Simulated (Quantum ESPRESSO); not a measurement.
Wanted: an ASE script for a Quantum ESPRESSO 7.5 run.

| Quantity | Value |
| --- | --- |
| Task | single point |
| Functional | PBEsol |
| Potentials or basis | GBRV 1.5 PBEsol |
| Cutoff | 925 eV |
| Density cutoff | 7401 eV |
| k mesh | 7 × 7 × 7 |
| Occupations | fermi-dirac, width 0.05 eV |
| Spin | no spin polarisation |
| Mixing beta | 0.5 |
| Most SCF iterations | 120 |
| SCF threshold | 6e-10 Ry |

The structure of Sn2Pt lies in Sn2Pt.cif:

```cif
data_Sn2Pt
_cell_length_a 4.54316107
_cell_length_b 4.54316107
_cell_length_c 4.54316107
_cell_angle_alpha 60.00000000
_cell_angle_beta 60.00000000
_cell_angle_gamma 60.00000000
_space_group_name_H-M_alt 'P1'
_space_group_name_Hall 'P 1'
_space_group_IT_number 1
loop_
_space_group_symop_operation_xyz
'x,y,z'
loop_
_atom_site_label
_atom_site_type_symbol
_atom_site_symmetry_multiplicity
_atom_site_Wyckoff_symbol
_atom_site_fract_x
_atom_site_fract_y
_atom_site_fract_z
_atom_site_occupancy
Pt1 Pt 1 a 0.0000000000 0.0000000000 0.0000000000 1
Sn1 Sn 1 a 0.7500000000 0.7500000000 0.7500000000 1
Sn2 Sn 1 a 0.2500000000 0.2500000000 0.2500000000 1
```

These files were run (other wordings do the same):

run.py

```python
import numpy as np
from ase.calculators.espresso import Espresso, EspressoProfile
from ase.io import read

atoms = read('Sn2Pt.cif')

input_data = {
    'control': {'calculation': 'scf', 'prefix': 'pwscf', 'outdir': './tmp', 'tprnfor': True, 'tstress': True, 'disk_io': 'nowf'},
    'system': {'ecutwfc': 68.0, 'ecutrho': 544.0, 'nbnd': 31, 'occupations': 'smearing', 'smearing': 'fd', 'degauss': 0.00367493},
    'electrons': {'conv_thr': 6e-10, 'electron_maxstep': 120, 'mixing_beta': 0.5},
}
pseudopotentials = {'Sn': 'sn_pbesol_v1.4.uspp.F.UPF', 'Pt': 'pt_pbesol_v1.4.uspp.F.UPF'}
profile = EspressoProfile(command='mpirun -n 2 pw.x -nk 2', pseudo_dir='pseudo')
dft = Espresso(profile=profile, input_data=input_data, pseudopotentials=pseudopotentials, kpts=(7, 7, 7), koffset=(0, 0, 0))
atoms.calc = dft

print(f'energy {atoms.get_potential_energy():.8f} eV')
print('forces (eV/A)')
print(np.round(atoms.get_forces(), 6))
print('stress (eV/A^3, Voigt)')
print(np.round(atoms.get_stress(), 8))
print(f'Fermi level {dft.get_fermi_level():.4f} eV')
```

Potentials or basis: GBRV 1.5 PBEsol.

The run is started by

```console
$ OMP_NUM_THREADS=1 python run.py
```

Results of the run:

```json
{
 "Pressure": "1.3 GPa",
 "Band gap on the k mesh": "none (metal or under the smearing width)"
}
```

Wall time 85 s on 2 MPI ranks on Arm Neoverse V2, with other jobs on the host, peak memory 0.56 GiB a rank.
